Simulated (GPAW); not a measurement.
Here is a GPAW 26.7.0 calculation.

File run.py:

```python
from ase import Atoms
from ase.eos import EquationOfState
from ase.io import Trajectory
from ase.units import GPa
from gpaw import GPAW, PW

atoms = Atoms(['Hf', 'N'],
              cell=[[0.0, 2.256, 2.256],
                    [2.256, 0.0, 2.256],
                    [2.256, 2.256, 0.0]],
              scaled_positions=[[0.0, 0.0, 0.0],
                                [0.5, 0.5, 0.5]],
              pbc=True)

traj = Trajectory('eos.traj', 'w')
volumes, energies = [], []
for x in [0.94, 0.96, 0.98, 1.0, 1.02, 1.04, 1.06]:
    a = atoms.copy()
    a.set_cell(atoms.cell * x**(1 / 3), scale_atoms=True)
    calc = GPAW(mode=PW(800),
                xc='MGGA_X_R2SCAN+MGGA_C_R2SCAN',
                kpts={'size': (10, 10, 10), 'gamma': True},
                occupations={'name': 'fermi-dirac', 'width': 0.05},
                nbands=19,
                convergence={'density': 1e-05, 'energy': 1e-05},
                maxiter=150,
                txt=f'eos-{x:.2f}.txt')
    a.calc = calc
    energies.append(a.get_potential_energy(force_consistent=True))
    volumes.append(a.get_volume())
    p = -a.get_stress()[:3].mean() / GPa
    calc.write(f'eos-{x:.2f}.gpw')
    traj.write(a)
    print(f'{x:.2f} {volumes[-1]:10.4f} A^3 {energies[-1]:14.6f} eV {p:9.3f} GPa', flush=True)

v0, e0, B = EquationOfState(volumes, energies, eos='birchmurnaghan').fit()
print(f'V0 = {v0:.4f} A^3, E0 = {e0:.6f} eV, B0 = {B / GPa:.2f} GPa')
```

Potentials or basis: GPAW PAW data sets (gpaw-data 1.2.1), pw.

The run is started by

```sh
$ OMP_NUM_THREADS=1 python run.py
```

(1) What does it give for the bulk modulus?

(2) Estimate the equilibrium volume.

Answers

(1) 288 GPa (rough).

(2) 11.63 Å³/atom (rough: see the caveat).

Caveat: the PAW data sets were made with another functional, which shifts forces and pressure a little.

Run time: the r2SCAN equation of state behind this (2 atoms in its input) took 11 min of wall time on one thread of AMD EPYC 7R43 (Zen 3). The host was shared, so the time is rough.
